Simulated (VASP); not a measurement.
GaP, 2 atoms in the cell. The structure is cubic, space group F-43m (No. 216). Conventional cell: a = 5.451 Å, b = 5.451 Å, c = 5.451 Å, α = 90.00°, β = 90.00°, γ = 90.00°. Ga (site symmetry -43m) is surrounded by 4 P at 2.36 Å. Around P (site symmetry -43m) lie 4 Ga at 2.36 Å. 

| Property | Result |
| --- | --- |
| Program | VASP 6.6.1 |
| Task | relaxation of cell and atoms |
| Functional | LAK |
| Potentials or basis | VASP PAW PBE potentials, release 64 (Ga, P) |
| Cutoff | 580 eV |
| k mesh | 6 × 6 × 6 |
| Occupations | gaussian, width 0.01 eV |
| Spin | spin-orbit coupling, no magnetisation |
| Further INCAR settings | ALGO = Normal; EDIFF = 1e-06; IBRION = 2; EDIFFG = 0.001; NSW = 40; ISIF = 6 |

Potentials or basis: VASP PAW PBE potentials, release 64 (Ga, P).

Launch:

```sh
$ cat potpaw_PBE.64/Ga/POTCAR potpaw_PBE.64/P/POTCAR > POTCAR
$ mpirun -np 1 vasp_ncl > vasp.out
```

Hardware: 1 thread of Intel(R) Xeon(R) Platinum 8488C (Sapphire Rapids) (shared host).

How long does it take, and how much memory?

Wall time 8 min on 1 thread of Intel(R) Xeon(R) Platinum 8488C (Sapphire Rapids), on a shared host, peak memory 0.35 GiB. Counts: scf iterations 37, k points 22, ion steps 3.
